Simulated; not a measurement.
**Li3Bi: the effect of strain**

Li3Bi:

```xyz
4
Lattice="0.0167 3.3455 3.3455 3.3455 0.0167 3.3455 3.3622 3.3622 0.0000" Properties=species:S:1:pos:R:3 pbc="T T T"
Bi    0.0000    0.0000    0.0000
Li    1.6811    1.6811    1.6727
Li    3.3622    3.3622    3.3455
Li    5.0433    5.0433    5.0182
```

The cell comes from a database or a generator and needn't be the stable form of this composition.

The cell isn't the ideal one: strained by +1 %.

Alike in all runs:

```yaml
Program: an electronic-structure code
Task: single point
Functional: PBE
Potentials_or_basis: built-in PAW
Cutoff: "420 eV (not typed: the program's choice for these potentials)"
k_mesh: 5 × 5 × 5
Occupations: fermi-dirac, width 0.05 eV
Spin: no spin polarisation
```

Question: One run gave: gap on the mesh 0.42 eV. Which strain did it use?
A. 0.02
B. 0.04
C. 0.01
D. -0.01

Answer: B.

```csv
strain,gap on the mesh (eV)
0.01,0.54
0.04,0.42
0.02,0.50
-0.01,0.54
```

Caveats: odd divisions of the mesh miss points on the zone boundary, where band edges often lie, so the gap on the mesh can be too wide; spin-orbit coupling is left out, which as a rule narrows the gap of such compounds by several tenths of an eV.

A k mesh can miss the band edges.

Time and hardware: 4 timed runs behind this (PBE single point; inputs of 4 atoms) needed 1.5 to 2.5 s of wall time each, on 2 threads of Intel Xeon at 2.7 GHz. Launch command: `dft run input.yaml --threads 2 --pin off --max-ram 5632MiB --backend cpu --events-out ev --progress --plain --runs-dir out`. The hosts were shared, and the program was a development build.
